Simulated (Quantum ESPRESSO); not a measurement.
ThH2 in Quantum ESPRESSO: convergence with smearing width

Crystal: ThH2.

```xyz
3
Lattice="-2.0500 2.0500 2.5150 2.0500 -2.0500 2.5150 2.0500 2.0500 -2.5150" Properties=species:S:1:pos:R:3 pbc="T T T"
Th    0.0000    0.0000    0.0000
H     2.0500    0.0000    1.2575
H     0.0000    2.0500    1.2575
```

| Quantity | Value |
| --- | --- |
| Program | Quantum ESPRESSO 7.5 |
| Task | single point |
| Functional | PBEsol |
| Potentials or basis | unnamed-code NC SR PBEsol actinides with PseudoDojo |
| Cutoff | 1660 eV |
| Density cutoff | 6640 eV |
| k mesh | 8 × 8 × 8 |
| Occupations | cold, width 0.3 eV |
| Spin | no spin polarisation |

These are the settings of the first run; the series varies smearing width, with any setting tied to it.

Hardware: 2 MPI ranks on Arm Neoverse V2, with other jobs on the host.

```csv
smearing width,"energy less the tightest run, at zero smearing (meV/atom)",SCF cycles,CPU time (s)
0.3 eV,0.04,9,230
0.2 eV,-0.09,9,230
0.136 eV,-0.17,9,230
0.1 eV,-0.15,9,230
0.05 eV,0.00,9,210
0.025 eV,0.02,9,210
0.01 eV,0.00,9,200
```

Against the tightest run, the energy stays within 1 meV/atom from 0.3 eV on. Narrower smearing needs a denser k mesh, so at a fixed mesh the narrowest width isn't the most accurate. The tightest run that finished is the yardstick and may itself not be fully converged.
